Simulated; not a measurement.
BaF₂ (Fm-3m), a vibration from a frozen displacement

The calculation used an electronic-structure code, DFT PBE, scalar-relativistic, plane waves, PAW. The runs took a 420 eV cutoff, a Γ-centred 6×6×6 mesh and Gaussian smearing (0.05 eV). Spin–orbit coupling is left out, which matters for the heavy elements here. No spin polarisation. Energies are free energies at this smearing, counted from the undisturbed cell; pressure is positive in compression.

The starting cell (as given, not relaxed at this level; it stands at 1.3 GPa):

```
CELL_PARAMETERS angstrom
0.00000 3.10005 3.10005
3.10005 0.00000 3.10005
3.10005 3.10005 0.00000
ATOMIC_POSITIONS crystal
Ba 0.00000 0.00000 0.00000
F 0.25000 0.25000 0.25000
F 0.75000 0.75000 0.75000
```

Every F atom is moved by x along the Cartesian unit vector (0.707, -0.707, 0.000); the cell and all other atoms stay fixed. The cell's volume is 59.58 Å³; the moved atoms weigh 37.997 u together and the others 137.327 u. Some rows repeat others by symmetry and weren't run.

| x (Å) | ΔE (meV/cell) | total force on the moved atoms along the move (eV/Å) | pressure (GPa) |
| --- | --- | --- | --- |
| -0.1000 | 16.89 | 0.3417 | 1.4931 |
| -0.0875 | 12.90 | 0.2973 | 1.4409 |
| -0.0750 | 9.46 | 0.2537 | 1.3958 |
| -0.0625 | 6.55 | 0.2107 | 1.3576 |
| -0.0500 | 4.19 | 0.1680 | 1.3264 |
| -0.0375 | 2.35 | 0.1256 | 1.3022 |
| -0.0250 | 1.04 | 0.0837 | 1.2849 |
| -0.0125 | 0.26 | 0.0419 | 1.2745 |
| 0.0000 | 0.00 | 0.0000 | 1.2711 |
| 0.0125 | 0.26 | -0.0419 | 1.2745 |
| 0.0250 | 1.04 | -0.0837 | 1.2849 |
| 0.0375 | 2.35 | -0.1256 | 1.3022 |
| 0.0500 | 4.19 | -0.1680 | 1.3264 |
| 0.0625 | 6.55 | -0.2107 | 1.3576 |
| 0.0750 | 9.46 | -0.2537 | 1.3958 |
| 0.0875 | 12.90 | -0.2973 | 1.4409 |
| 0.1000 | 16.89 | -0.3417 | 1.4931 |

Problem. What frequency belongs to this motion?

Solution. The force constant is k = −dF/dx = 3.349 eV/Å², from the parabola through x = -0.0125, 0 and 0.0125. In every cell the moved atoms swing against the rest, so the mass is μ = m₁m₂/(m₁ + m₂) = 29.762 u, and ν̃ = 521.5 cm⁻¹ × √(|k|/μ) = 175 cm⁻¹, at this cell's pressure of 1.3 GPa. To first order in x, and within 1 %, the force on every atom lies along the move and, within each of the two groups, in proportion to the atom's mass, so this is itself a mode at the zone centre of this cell, taken without macroscopic field (the transverse frequency in a polar insulator).

Problem. How far does the harmonic law reach?

Solution. At x = -0.100 Å, kx²/2 = 16.74 meV against the computed 16.89 meV (+0.9 %): the well is still close to harmonic there.

Run times: 9 of the runs behind this (PBE single point; inputs of 3 atoms) took 1.3 to 4.9 s of wall time each (median 3.7 s), on one thread of Arm Neoverse V1 or Arm Neoverse V2. Launch command: `dft run input.yaml --threads 1 --pin off --max-ram 2560MiB --backend cpu --events-out ev --progress --plain --runs-dir out`. The hosts were shared with other jobs. The program was a development build.
